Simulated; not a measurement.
**How the vibrations of CsH change with volume**

Method: DFT LDA, scalar-relativistic, plane waves, PAW. Plane waves to 420 eV; Γ-centred k mesh 8×8×8; fixed occupations. No spin polarisation. Phonons by linear response, acoustic sum rule imposed.

Relaxed structure:
```
CELL_PARAMETERS angstrom
0.00000 3.04862 3.04862
3.04862 0.00000 3.04862
3.04862 3.04862 0.00000
ATOMIC_POSITIONS crystal
Cs 0.00000 0.00000 0.00000
H 0.50000 0.50000 0.50000
```

Spin–orbit coupling is left out, which matters for heavy elements.

Cells at 0.98 and 1.02 times the equilibrium volume were relaxed in shape and atoms as far as symmetry leaves them free; γ = −d ln ν / d ln V, modes matched by rank.

**Question.** Give the optical frequencies at Γ without the LO field (cm⁻¹) at the three volumes and the mode Grüneisen parameters.

**Answer.**
```csv
0.98 V,V,1.02 V,γ,degeneracy
468,452,437,1.67,3
```

**Question.** What pressures hold the two strained cells, and what bulk modulus follows?

**Answer.** 0.25 GPa at 0.98 V and -0.23 GPa at 1.02 V, so B = −dP/d ln V ≈ 12 GPa.

**Question.** How does the gap respond?

**Answer.** It is 1.71, 1.75 and 1.78 eV at 0.98, 1 and 1.02 V: dE_g/d ln V = 1.8 eV.

**Question.** And the dielectric constants (a third of the trace)?

**Answer.** ε∞: 3.65, 3.59, 3.54; ε0: 9.0, 9.2, 9.4, in order of rising volume.

Wall time of the runs, where recorded: LDA single point (2 runs, 2 atoms), 1.1 to 1.4 s each; LDA cell relaxation (2 atoms), 4.3 s; LDA phonon run (3 runs), 25 s each. They ran on one thread of Arm Neoverse V1. The times give a sense of scale, and aren't a controlled comparison. The hosts were shared, and the program was a development build.
